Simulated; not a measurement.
The system is AlAs.

```
As Al
1.0
     0.00000    2.83040    2.83040
     2.83040    0.00000    2.83040
     2.83040    2.83040    0.00000
As Al
1 1
Direct
  0.75000 0.75000 0.75000
  0.00000 0.00000 0.00000
```

* Program: an electronic-structure code
* Task: relaxation of cell and atoms
* Functional: PBEsol
* Dispersion: D3(BJ)
* Potentials or basis: all-electron LAPW, scalar-relativistic
* Basis error allowed: 0.001 eV/atom
* k mesh: 8 × 8 × 8
* Occupations: fermi-dirac, width 0.05 eV
* Spin: no spin polarisation

At the start: volume 22.67 Å³/atom.

Question: Where does the relaxation end?

Answer: Over 4 steps the energy falls by 2.1 meV/atom and the volume is 22.22 Å³/atom (-2.0 %); space group F-43m (No. 216, to 0.05 Å).

Step by step:
```csv
step,energy change (eV),largest force (eV/Å),volume (Å³)
1,0.0000,0.0000,45.35
2,-0.0042,0.0000,44.56
3,-0.0042,0.0000,44.44
4,-0.0042,0.0000,44.44
```

Final structure:
```cif
data_structure
_symmetry_space_group_name_H-M 'P 1'
_symmetry_Int_Tables_number 1
_cell_length_a 3.9759
_cell_length_b 3.9759
_cell_length_c 3.9759
_cell_angle_alpha 60.000
_cell_angle_beta 60.000
_cell_angle_gamma 60.000
_cell_volume 44.44
loop_
_atom_site_label
_atom_site_type_symbol
_atom_site_fract_x
_atom_site_fract_y
_atom_site_fract_z
_atom_site_occupancy
As1 As 0.75000 0.75000 0.75000 1
Al1 Al 0.00000 0.00000 0.00000 1
```

The PBEsol+D3(BJ) cell relaxation behind this (2 atoms in its input) took 19 s of wall time on one thread of Arm Neoverse V2, with a peak memory of 0.28 GiB. Launch command: `dft run input.yaml --threads 1 --pin off --max-ram 3072MiB --backend cpu --events-out ev --progress --plain --runs-dir out`. The host was shared with other jobs. The program was a development build.
